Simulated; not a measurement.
# YbZn (Pm-3m): reference runs

Aim: a first look at YbZn with PBE, on the cell as given and on a disturbed one.

All numbers are computed with an electronic-structure code; they aren't measurements. Logs are shortened: lines on timing, memory, paths and dates and some standing lists are left out, and cuts for length are marked.

### 1 Starting point

Symmetry: Pm-3m, No. 221, cubic system. Conventional cell: a = 3.612 Å, b = 3.612 Å, c = 3.612 Å, α = 90.00°, β = 90.00°, γ = 90.00°. Yb (site symmetry m-3m) is surrounded by 8 Zn at 3.13 Å. Around Zn (site symmetry m-3m) lie 8 Yb at 3.13 Å.

The cell comes from a database or a generator and needn't be the stable form of this composition.

### 2 Single point, PBE, collinear spin, ferromagnetic start

Input file input.yaml:

```yaml
crystal:
  lattice:
    - [3.611772, 0.0, 0.0]
    - [0.0, 3.611772, 0.0]
    - [0.0, 0.0, 3.611772]
  atoms:
    - { symbol: Yb, position: [0.0, 0.0, 0.0], spin: 1.0 }
    - { symbol: Zn, position: [0.5, 0.5, 0.5] }
hamiltonian:
  xc: pbe
  pseudopotentials: { kind: paw }
magnetization:
  spin_polarized: true
kpoints:
  mp_grid: { grid: [7, 7, 7] }
scf:
  occupations: { method: fermi_dirac, width: 0.05 }
output:
  forces: true
  stress: true
  eigenvalues: true
```

Potentials or basis: built-in PAW.

Run with:

```console
> dft run input.yaml --threads 2 --pin off --max-ram 5120MiB --backend cpu --events-out ev --progress --plain --runs-dir out
```

What it wrote:

```text
Warning: where an SCF of this run starts from atoms to list the orders of its open shells, Yb (site 0, from 0) starts with 0.44 μB on its 4f shell and 0.44 μB on its 5d shell, in the place of the 1.00 μB that the deck gives it: its open shells can hold no more by Hund's first rule. To start from spheres of the given moment, type scf.initial_density.shell_occupations: []
Warning: RAYON_NUM_THREADS=2 ignored (pool sized by the plan → 2); use --threads N
Engine: dft, aarch64-unknown-linux-gnu
Pseudopotentials: kind: paw
Pseudopotential: Yb, paw, valence charge 24, recommended cutoff 420 eV (normal), Yb.paw
Pseudopotential: Zn, paw, valence charge 12, recommended cutoff 420 eV (normal), Zn.paw
Functional definition: PBE
  parameter kappa = 0.804
  parameter beta = 0.06672455060314922
  exchange = pbe_x(kappa = kappa, mu = beta*pi^2/3)
  correlation = pbe_c(beta = beta)
Crystal: 2 atoms, lattice volume = 47.115 Å³
Basis set: ecut = 420 eV, 925 PW (Γ), exchange–correlation on 50×50×50 points (8 copies of the dense FFT grid, shifted against one another)
Bands: 23, of which v1, the nominal top of the filled ones, is band 18 counted from 1 (17 counted from 0)
Symmetry: 48 space group operations
Space group: Pm-3m (ITA 221), of the structure as read, at distance tolerance 3.6e-5 Å
Magnetic group: BNS 221.92 (UNI 1594), of the structure as read, at distance tolerance 3.6e-5 Å
k-points: 20 of 343
Non-local potential: Yb, projectors of the file, l = 0: 3, l = 1: 2, l = 2: 2, l = 3: 3
Non-local potential: Zn, projectors of the file, l = 0: 2, l = 1: 2, l = 2: 3, l = 3: 1
PAW form: soft (Blöchl's): semilocal exchange-correlation on the pseudo side does not see the compensation charge
PAW one-centre angular grid: Yb, 590 points (default); XC on 64 Gauss nodes
PAW one-centre angular grid: Zn, 590 points (default); XC on 64 Gauss nodes
Initial density: superposition of atomic densities (chi_scale 0.1, normalization cell)
Starting moments: Σ|m| = 1 μB on 1 of 2 sites
Initial wavefunctions: pseudopotential atomic-orbital guess
Functional: x = pbe(κ = 0.804, μ = 0.2195149727645171), c = pbe(β = 0.06672455060314922)
iter 1 solved again at ethr=1.76e-3 eV; its pass at ethr=3.10e-3 eV (dr2=6.33e-1 eV) is discarded
SCF iter   1: F=—  HF=-17114.818834 eV  |F-HF|=—  |Δ(HF+E_count)|=         —  Δρ=3.25e-2 (↑3.25e-2 ↓2.45e-2)  dr2=6.35e-1  dr2_m=1.82e-1  M=0.281 μB ∫|m|=0.289 μB  β_m=0.30  ethr=1.76e-3  ⟨swp⟩=1.0  Hψ=5311  notcnv=0
[... 14 lines left out ...]
SCF iter  12: F=-17114.696117 eV  HF=-17114.696117 eV  |F-HF|=1.02e-7  |Δ(HF+E_count)|=   5.72e-9  Δρ=6.07e-6 (↑6.07e-6 ↓5.25e-6)  dr2=5.40e-8  dr2_m=9.24e-11  M=-0.000 μB ∫|m|=0.000 μB  β_m=0.83  ethr=1.12e-10  ⟨swp⟩=5.0  Hψ=4977  notcnv=0
SCF iter  13: F=-17114.696117 eV  HF=-17114.696117 eV  |F-HF|=3.71e-8  |Δ(HF+E_count)|=   5.56e-9  Δρ=4.01e-6 (↑3.91e-6 ↓4.01e-6)  dr2=2.70e-8  dr2_m=2.29e-12  M=-0.000 μB ∫|m|=0.000 μB  ethr=1.12e-10  ⟨swp⟩=3.0  Hψ=3306  notcnv=0
SCF 1 converged in 13 iterations: F = -17114.696117 eV  dr2 = 2.70e-8
WARN: the starting moments were not kept: the SCF closed with an absolute magnetisation of 3.6e-6 μB, where they sum to 1 μB in size (1 site). That is at most 0.1 of that sum. Measured as dr2_m measures the in/out step, that magnetisation stands 1.6e-12 eV from none, at or under the dr2_threshold of 1.0e-7 eV: it is no larger than a step whose dr2_m would equal this threshold. The system may hold no moment; this SCF shows only that its start led to no more than that. To try another start: raise the starting moments (crystal.atoms[].spin, magnetization.per_species, magnetization.initial_magnetization, or on a non-collinear deck that types none of these the spinor_matrix: blocks that start its atoms; where the total moment is fixed, keep their sum and leave initial_magnetization as it is; typed ones take the place of any that the run laid by itself, positive ones on a crystal's lanthanoids without a Hubbard term where scf.initial_density.shell_occupations: [] is typed) or, if the notice of its spin-set hold's release reads "site moments contracting" or "site moments show no strong build", lengthen the hold (scf.mixing.spin_hold: { on: { confirm: 4 } }). Each may lead to a state that holds a moment. A second SCF, from the converged charge density, with the starting moments and any scf.initial_density.shell_occupations laid on it anew, would have followed, and was not run: the deck does not ask for one (magnetization.retry_lost_moments is false, the default). To let it run, set magnetization.retry_lost_moments: true and run the deck again, where that key's refused combinations let it; where memory then withholds it, that run's warning says so.
SCF converged after 13 iterations
Magnetization: -0.0000 μB (18.0000 up, 18.0000 down)
Absolute magnetization: 0.0000 μB (∫|ρ↑−ρ↓|, with the PAW one-centre terms)
Spin contamination: 0.0000 ħ² per cell (⟨S²⟩ above its minimum at these occupations)
Per-site moments (μB) at R_I (Å): [(-1.211989831649031e-6, 1.2902531006793985), (-4.6749566155656143e-7, 1.2902531006793985)]
Free energy (F): -17114.696117 eV
Harris-Foulkes:  -17114.696117 eV  (|F-HF|=3.71e-8)
Internal energy: -17114.675608 eV  (E = F + TS)
E sigma→0 (E₀):  -17114.685863 eV
Entropy (-TS):   -0.020508 eV (-10.254 meV/atom)
Fermi energy:    11.469866 eV
--- Per-component energies (eV) ---
  E_band       = 81.678772
  E_kinetic    = 487.609210
  E_local      = -7538.390745  (includes V_loc(G=0)·N_el)
  E_nonlocal   = 1153.710591
  E_hartree    = 3251.916849
  E_xc         = -302.232861
  E_vxc        = -257.427996  (∫ρ·V_xc dr)
  E_paw        = -9174.200422  (= ΣΔE_a)
  E_vpaw       = -267.638645  (= ΣTr[D̂ρ^β])
  E_aug_tail   = -0.000352  (compensation charges beyond the density's cutoff)
  E_ewald      = -4993.087878
  E_smearing   = -0.020508  (= −TS)
  E_closure    = 0.000000  (closes the sum)
  Σ components = -17114.696117   (vs F -17114.696117, Δ=0.00e0)
--- Forces (eV/Å), atoms counted from 1 ---
  atom   1  Yb    -0.00000000    -0.00000000     0.00000000
  atom   2  Zn     0.00000000    -0.00000000    -0.00000000
  max |Σ_I F_I| component: 2.58e-29 eV/Å
--- Stress (GPa, compression-positive) ---
       -0.546762       0.000000      -0.000000
        0.000000      -0.546762       0.000000
        0.000000       0.000000      -0.546762
  P = ⅓ Tr σ = -0.5468 GPa (-5.468 kbar)
--- Band table (eV; the first three rows and the last of 40) ---
  k-point 0 ↑: bands = ["-39.9745", "-12.2164", "-12.2164", "-12.2164", "4.3764", "4.4287", "4.4287", "4.6031", "4.6031", "4.6031", "11.0804", "11.0804", "11.0804", "11.0834", "11.0834", "11.0834", "11.1161", "12.5667", "12.5667", "16.3218", "16.3218", "16.3218", "17.4639"]
  k-point 1 ↑: bands = ["-39.9730", "-12.2646", "-12.2124", "-12.2124", "4.4373", "4.4562", "4.5963", "4.5963", "4.6055", "4.6774", "11.0527", "11.0751", "11.0861", "11.0861", "11.0935", "11.0935", "11.1148", "12.1768", "12.6675", "15.4797", "15.4797", "15.7587", "17.4984"]
  k-point 2 ↑: bands = ["-39.9696", "-12.3709", "-12.2032", "-12.2032", "4.4566", "4.5183", "4.5813", "4.5813", "4.6110", "5.5370", "10.5093", "11.0586", "11.0942", "11.0942", "11.1120", "11.1250", "11.1250", "11.1469", "12.9163", "14.5267", "14.5267", "16.3822", "17.5781"]
  k-point 19 ↓: bands = ["-39.9519", "-12.3923", "-12.3909", "-12.3909", "4.4949", "4.5096", "4.5096", "4.7034", "4.7034", "9.2515", "10.4289", "10.4289", "10.8963", "11.0871", "11.0897", "11.0897", "11.1375", "11.1638", "11.1638", "12.5404", "15.7357", "16.2574", "16.2574"]
```

Run time: 2.4 s. Hardware: 2 threads of Arm Neoverse V2, shared host; peak memory 0.33 GiB.

What came out:

* Free energy: -17114.6961 eV
* Pressure: -0.5 GPa
* Band gap on the k mesh: none (metal or under the smearing width)
* Net moment: 0.00 μB per cell
* Absolute moment: 0.00 μB per cell

Levels at points of the mesh, in eV from the Fermi level:
Spin up:
| k point | band 14 | band 15 | band 16 | band 17 | band 18 | band 19 | band 20 | band 21 | band 22 | band 23 |
| --- | --- | --- | --- | --- | --- | --- | --- | --- | --- | --- |
| (0.00, 0.00, 0.00) | -0.39 | -0.39 | -0.39 | -0.35 | 1.10 | 1.10 | 4.85 | 4.85 | 4.85 | 5.99 |
Spin down:
| k point | band 15 | band 16 | band 17 | band 18 | band 19 | band 20 | band 21 | band 22 |
| --- | --- | --- | --- | --- | --- | --- | --- | --- |
| (0.00, 0.00, 0.00) | -0.39 | -0.39 | -0.35 | 1.10 | 1.10 | 4.85 | 4.85 | 4.85 |

Caveat: spin-orbit coupling is left out, which moves the levels of the heavy elements; without U or exact exchange the f levels are misplaced, which can shift volumes; the starting moments weren't kept.

### 3 Single point, PBE, collinear spin, ferromagnetic start (atoms moved at random, drawn with an rms of 0.05 Å)

Changes to input.yaml since step 2:

```diff
@@ -6,4 +6,4 @@
   atoms:
-    - { symbol: Yb, position: [0.0, 0.0, 0.0], spin: 1.0 }
-    - { symbol: Zn, position: [0.5, 0.5, 0.5] }
+    - { symbol: Yb, position: [0.002834, 0.010428, 0.002938], spin: 1.0 }
+    - { symbol: Zn, position: [0.480333, 0.488665, 0.518414] }
 hamiltonian:
```

Potentials or basis: built-in PAW.

Run with:

```console
> dft run input.yaml --threads 2 --pin off --max-ram 5120MiB --backend cpu --events-out ev --progress --plain --runs-dir out
```

What it wrote:

```text
Warning: where an SCF of this run starts from atoms to list the orders of its open shells, Yb (site 0, from 0) starts with 0.44 μB on its 4f shell and 0.44 μB on its 5d shell, in the place of the 1.00 μB that the deck gives it: its open shells can hold no more by Hund's first rule. To start from spheres of the given moment, type scf.initial_density.shell_occupations: []
Warning: RAYON_NUM_THREADS=2 ignored (pool sized by the plan → 2); use --threads N
[... 9 set-up lines as earlier in the session ...]
Crystal: 2 atoms, lattice volume = 47.115 Å³
Basis set: ecut = 420 eV, 925 PW (Γ), exchange–correlation on 50×50×50 points (8 copies of the dense FFT grid, shifted against one another)
Bands: 23, of which v1, the nominal top of the filled ones, is band 18 counted from 1 (17 counted from 0)
Symmetry: 1 space group operations
Space group: P1 (ITA 1), of the structure as read, at distance tolerance 3.6e-5 Å
Magnetic group: BNS 1.1 (UNI 1), of the structure as read, at distance tolerance 3.6e-5 Å
k-points: 172 of 343 (time reversal used)
[... 6 set-up lines as earlier in the session ...]
Starting moments: Σ|m| = 1 μB on 1 of 2 sites
[... 2 set-up lines as earlier in the session ...]
iter 1 solved again at ethr=1.79e-3 eV; its pass at ethr=3.10e-3 eV (dr2=6.43e-1 eV) is discarded
SCF iter   1: F=—  HF=-17114.801451 eV  |F-HF|=—  |Δ(HF+E_count)|=         —  Δρ=3.27e-2 (↑3.27e-2 ↓2.47e-2)  dr2=6.46e-1  dr2_m=1.85e-1  M=0.279 μB ∫|m|=0.287 μB  β_m=0.30  ethr=1.79e-3  ⟨swp⟩=1.0  Hψ=45693  notcnv=0
[... 20 lines left out ...]
SCF converged after 14 iterations
Magnetization: 0.0000 μB (18.0000 up, 18.0000 down)
Absolute magnetization: 0.0000 μB (∫|ρ↑−ρ↓|, with the PAW one-centre terms)
Spin contamination: 0.0000 ħ² per cell (⟨S²⟩ above its minimum at these occupations)
Per-site moments (μB) at R_I (Å): [(2.759276854847162e-6, 1.2388933229476393), (9.057427641226668e-8, 1.2388933229476393)]
Free energy (F): -17114.675209 eV
Harris-Foulkes:  -17114.675209 eV  (|F-HF|=1.04e-7)
Internal energy: -17114.654844 eV  (E = F + TS)
E sigma→0 (E₀):  -17114.665026 eV
Entropy (-TS):   -0.020365 eV (-10.183 meV/atom)
Fermi energy:    11.468526 eV
--- Per-component energies (eV) ---
  E_band       = 81.521696
  E_kinetic    = 487.719012
  E_local      = -7544.099206  (includes V_loc(G=0)·N_el)
  E_nonlocal   = 1153.622893
  E_hartree    = 3254.661958
  E_xc         = -302.280618
  E_vxc        = -257.490219  (∫ρ·V_xc dr)
  E_paw        = -9174.129511  (= ΣΔE_a)
  E_vpaw       = -267.525436  (= ΣTr[D̂ρ^β])
  E_aug_tail   = -0.000334  (compensation charges beyond the density's cutoff)
  E_ewald      = -4990.149037
  E_smearing   = -0.020365  (= −TS)
  E_closure    = -0.000000  (closes the sum)
  Σ components = -17114.675209   (vs F -17114.675209, Δ=0.00e0)
--- Forces (eV/Å), atoms counted from 1 ---
  atom   1  Yb    -0.21580085    -0.20891006     0.14952133
  atom   2  Zn     0.21579447     0.20890390    -0.14951694
  max |Σ_I F_I| component: 6.38e-6 eV/Å
--- Stress (GPa, compression-positive) ---
       -0.361549       0.200736      -0.143831
        0.200736      -0.356476      -0.139260
       -0.143831      -0.139260      -0.319734
  P = ⅓ Tr σ = -0.3459 GPa (-3.459 kbar)
--- Band table (eV; the first three rows and the last of 344) ---
  k-point 0 ↑: bands = ["-39.9754", "-12.2203", "-12.2173", "-12.2167", "4.3762", "4.4181", "4.4191", "4.5892", "4.5945", "4.5947", "11.0776", "11.0780", "11.0783", "11.0810", "11.0812", "11.0815", "11.1139", "12.5406", "12.5486", "16.3022", "16.3394", "16.3597", "17.4649"]
  k-point 1 ↑: bands = ["-39.9739", "-12.2665", "-12.2153", "-12.2127", "4.4273", "4.4458", "4.5828", "4.5877", "4.5961", "4.6775", "11.0503", "11.0718", "11.0840", "11.0841", "11.0903", "11.0921", "11.1126", "12.1640", "12.6442", "15.4823", "15.5088", "15.7576", "17.4860"]
  k-point 2 ↑: bands = ["-39.9705", "-12.3729", "-12.2061", "-12.2035", "4.4457", "4.5081", "4.5688", "4.5719", "4.6008", "5.5366", "10.5070", "11.0551", "11.0916", "11.0921", "11.1092", "11.1218", "11.1234", "11.1444", "12.9012", "14.5262", "14.5527", "16.3728", "17.5725"]
  k-point 171 ↓: bands = ["-39.9648", "-12.4426", "-12.2393", "-12.2373", "4.4972", "4.5044", "4.5438", "4.5745", "4.5890", "7.1714", "9.2002", "11.0303", "11.0737", "11.0815", "11.0966", "11.1015", "11.1391", "11.1564", "12.8731", "13.6986", "14.2376", "16.2801", "18.3891"]
```

It took 33 s on 2 threads of Arm Neoverse V2, shared host; peak memory 0.61 GiB.

Results:

```yaml
Free_energy: -17114.6752 eV
Pressure: -0.3 GPa
Largest_force: 0.336 eV/Å
Band_gap_on_the_k_mesh: none (metal or under the smearing width)
Net_moment: 0.00 μB per cell
Absolute_moment: 0.00 μB per cell
```

Forces on the atoms (eV/Å):
```
Yb  -0.216 -0.209  0.150
Zn   0.216  0.209 -0.150
```

Caveat: spin-orbit coupling is left out, which moves the levels of the heavy elements; without U or exact exchange the f levels are misplaced, which can shift volumes; the starting moments weren't kept. The state reached can hang on the start; a lower one may exist.
